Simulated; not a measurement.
# BiPO4 — quadrupolar parameters

The cell is an entry of the Crystallography Open Database (COD; perhaps a calculated or model structure) whose atoms were relaxed with PBE, the cell held.

```cif
data_BiPO4
_symmetry_space_group_name_H-M 'P2_1/c'
_symmetry_Int_Tables_number 14
_cell_length_a 6.4764
_cell_length_b 6.9408
_cell_length_c 8.1774
_cell_angle_alpha 90.000
_cell_angle_beta 126.611
_cell_angle_gamma 90.000
loop_
_atom_site_label
_atom_site_type_symbol
_atom_site_symmetry_multiplicity
_atom_site_Wyckoff_symbol
_atom_site_fract_x
_atom_site_fract_y
_atom_site_fract_z
Bi Bi 4 e 0.8058 0.1471 0.7173
P P 4 e 0.3147 0.1620 0.7008
O9 O 4 e 0.1825 0.0048 0.7414
O13 O 4 e 0.1361 0.3419 0.6207
O17 O 4 e 0.3521 0.1031 0.5346
O21 O 4 e 0.5957 0.2044 0.8850
```

One atom of each set is listed.

Method: Kohn–Sham DFT, PBE, plane waves and PAW, scalar-relativistic, 420 eV cutoff, Γ-centred 5×4×4 k-points, Fermi–Dirac smearing 0.02 eV.

Conventions: |V_zz| ≥ |V_yy| ≥ |V_xx|, η = (V_xx − V_yy)/V_zz, C_Q = eQV_zz/h. ν_Q = 3|C_Q|/[2I(2I − 1)].

209Bi: I = 9/2, Q = -516.0 mb; ¹⁷O: I = 5/2, Q = -25.58 mb. Nuclear quadrupole moments: year-2017 set (Pyykkö).

```
site  atoms                              first shell  C_Q (MHz)     η  ν_Q (MHz)
  Bi      4   8 O at 2.39–2.65 Å; also 1 O at 3.01 Å      -57.6  0.58       2.40
  O9      4  1 P at 1.54 Å; also 2 Bi at 2.50–2.53 Å      -5.34  0.55      0.801
 O13      4  1 P at 1.56 Å; also 3 Bi at 2.41–3.01 Å      -5.14  0.61      0.771
 O17      4  1 P at 1.57 Å; also 2 Bi at 2.39–2.41 Å      -5.08  0.75      0.761
 O21      4  1 P at 1.55 Å; also 2 Bi at 2.43–2.47 Å      -5.30  0.73      0.795
```

At O9, O13, O17 and O21 V_zz points along its bond to P (within 7°) in each case.

P has no stable isotope with a ground-state quadrupole moment in the table, so these sites are left out.

At this cell the principal stresses reach 5 GPa in size with PBE, which can matter for small gradients. Spin–orbit coupling is left out, which by the program's warning shifts gradients at and beside heavy atoms such as Bi by some per cent, and by up to a factor of two.

The relaxation (6 steps) took 8.8 min of wall time (8.8 min of CPU time) and 1.2 GiB at its peak, on 1 thread of Arm Neoverse V1 (aarch64; 8 cores open to the job, memory cap 3.0 GiB, no GPU), a shared host with a load of 0.4 a core.
